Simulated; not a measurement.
Single points with r2SCAN, PAW, spin-restricted, at the geometries given.

**Question.** Rank them by formation energy per atom at these unrelaxed geometries, against the elements' usual phases, most negative first.
A.
BPd3 (500 eV, 9×9×9 mesh on the cell that ran, as a rule the primitive one, gaussian 0.106 eV)
```
Pd B
1.0
     3.67560    0.00000    0.00000
     0.00000    3.67560    0.00000
     0.00000    0.00000    3.67560
Pd B
3 1
Direct
  0.00000 0.50000 0.50000
  0.50000 0.00000 0.50000
  0.50000 0.50000 0.00000
  0.00000 0.00000 0.00000
```
B.
LuSe (500 eV, 9×9×9 mesh on the cell that ran, as a rule the primitive one, fermi-dirac 0.1 eV)
```
Se Lu
1.0
     3.67861    0.00000    0.00000
     0.00000    3.67861    0.00000
     0.00000    0.00000    3.67861
Se Lu
1 1
Direct
  0.50000 0.50000 0.50000
  0.00000 0.00000 0.00000
```
C.
LuBO3 (500 eV, 7×7×7 mesh on the cell that ran, as a rule the primitive one, methfessel-paxton 0.1524 eV)
```
Lu O B
1.0
     2.48776    4.30894    0.00000
    -2.48776    4.30894    0.00000
    -2.48776    1.43631    5.47022
Lu O B
2 6 2
Direct
  0.00000 0.00000 0.00000
  0.50000 0.00000 0.50000
  0.97130 0.77870 0.75000
  0.25000 0.22130 0.75000
  0.52870 0.50000 0.75000
  0.02870 0.22130 0.25000
  0.75000 0.77870 0.25000
  0.47130 0.50000 0.25000
  0.25000 0.50000 0.75000
  0.75000 0.50000 0.25000
```

**Answer.** C (-3.32 eV), B (-1.30 eV), A (0.47 eV).

Origins: BPd3, a known structure type with other elements, at an estimated volume; LuSe, a known structure type with other elements, at an estimated volume; LuBO3, a database entry at a rescaled volume. Caveats for one or more cells: many states at the Fermi level without spin polarisation, so a magnetic state may lie lower; an odd or shifted mesh can miss the band edges, so this level's true gap may be smaller; wide smearing.

Cost: 3 timed runs behind this (inputs of 2 to 10 atoms) needed 16 to 86 s of wall time each, on one thread (processor not recorded). The program was a development build.
